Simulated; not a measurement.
**GdP under changes of volume**

One of the cells (23.638 Å³/atom); the others are scaled copies at fixed shape and fractional positions:

```xyz
2
Lattice="0.0000 2.8699 2.8699 2.8699 0.0000 2.8699 2.8699 2.8699 0.0000" Properties=species:S:1:pos:R:3 pbc="T T T"
Gd    0.0000    0.0000    0.0000
P     2.8699    2.8699    2.8699
```

The cell comes from a database or a generator and needn't be the stable form of this composition.

* Program: an electronic-structure code
* Functional: PBEsol
* Potentials or basis: built-in PAW
* Cutoff: 420 eV (not typed: the program's choice for these potentials)
* k mesh: 8 × 8 × 8
* Occupations: fermi-dirac, width 0.05 eV
* Spin: collinear spin, ferromagnetic start
* Starting moments: [7.0, 0.0] μB

| volume (Å³/atom) | energy over the lowest point (meV/atom) | pressure (GPa) | moment (μB per cell) |
| --- | --- | --- | --- |
| 22.220 | 1.48 | 1.4 | 6.97 |
| 22.693 | 0.00 | -0.4 | 6.97 |
| 23.166 | 3.70 | -2.1 | 6.98 |
| 23.638 | ? | ? | ? |
| 24.111 | 24.68 | -4.9 | 6.98 |
| 24.584 | 41.11 | -6.2 | 6.99 |
| 25.057 | 60.99 | -7.3 | 6.99 |

Task: What does the run at 23.638 Å³/atom give?

Result: Energy over the lowest point 12.08 meV/atom; pressure -3.6 GPa; moment 6.98 μB per cell.

Worked out: A Birch-Murnaghan fit of order 3 (a polynomial in V^(-2/3)) to the other rows has its minimum at 22.59 Å³/atom with B0 = V·E''(V) = 86 GPa and B' = 3.9. It gives 12.07 meV/atom at 23.638 Å³/atom, against the run's 12.08, and -dE/dV = -3.6 GPa, against -3.6. A straight line through the other rows of the moment, of slope 0.00755 μB per Å³/atom, gives 6.98 μB, against the run's 6.98.

Energies are extrapolated to zero smearing.

Caveats: a cell with one magnetic atom can't hold antiferromagnetic order, which such compounds often take; without U or exact exchange the f levels are misplaced, which can shift volumes; the PAW data sets come from PBE, with cores solved anew for the run's functional, which leaves a small shift of forces and pressure.

Time and hardware: 7 timed runs behind this (PBEsol single point; inputs of 2 atoms) took 2.9 to 3.7 s of wall time each (median 3.3 s), on 2 threads of Arm Neoverse V1. Launch command: `dft run input.yaml --threads 2 --pin off --max-ram 5632MiB --backend cpu --events-out ev --progress --plain --runs-dir out`. The hosts were shared, so the times are rough. The program was a development build.
